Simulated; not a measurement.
The system is ZrGeTe.

```
CELL_PARAMETERS angstrom
3.86600 0.00000 0.00000
0.00000 3.86600 0.00000
0.00000 0.00000 8.59900
ATOMIC_POSITIONS crystal
Te 0.50000 0.00000 0.37200
Te 0.00000 0.50000 0.62800
Zr 0.50000 0.00000 0.75100
Zr 0.00000 0.50000 0.24900
Ge 0.50000 0.50000 0.00000
Ge 0.00000 0.00000 0.00000
```

| Item | Value |
| --- | --- |
| Program | unnamed code |
| Task | single point |
| Functional | PBE |
| Potentials or basis | built-in PAW |
| Cutoff | 420 eV (not typed: the program's choice for these potentials) |
| k mesh | 7 × 7 × 3 |
| Occupations | fermi-dirac, width 0.05 eV |
| Spin | no spin polarisation |

On this cell: pressure 2.8 GPa; largest force 0.480 eV/Å; band gap on the k mesh none (metal or under the smearing width).

The same run follows on a disturbed copy (atoms moved at random, drawn with an rms of 0.05 Å):

```
Te Zr Ge
1.0
     3.86600    0.00000    0.00000
     0.00000    3.86600    0.00000
     0.00000    0.00000    8.59900
Te Zr Ge
2 2 2
Direct
  0.50366 0.00330 0.37231
  0.99135 0.50840 0.62593
  0.50710 0.00030 0.74875
  0.99476 0.48942 0.24500
  0.50008 0.49938 0.99239
  0.99479 0.99564 0.00066
```

**Question.** What does the disturbed cell give?

**Answer.** The energy (extrapolated to zero smearing) moves by +5.8 meV/atom; pressure 3.0 GPa; largest force 0.743 eV/Å; band gap on the k mesh none (metal or under the smearing width).

Forces on the atoms (eV/Å):
```
Te  -0.296 -0.286  0.284
Te   0.480 -0.251 -0.509
Zr  -0.507  0.180  0.199
Zr   0.271  0.399 -0.084
Ge  -0.097 -0.008  0.322
Ge   0.148 -0.034 -0.212
```

Stress tensor (GPa, compression positive):
```
 2.59 -0.02 -0.20
-0.02  3.16  0.01
-0.20  0.01  3.17
```

Timing: of two timed runs behind this (PBE single point; inputs of 6 atoms), the shorter needed 5.1 s of wall time and the longer 22 s, on 2 threads of Intel Xeon at 2.7 GHz. Launch command: `dft run input.yaml --threads 2 --pin off --max-ram 5120MiB --backend cpu --events-out ev --progress --plain --runs-dir out`. The hosts were shared, so the times are rough. The program was a development build.
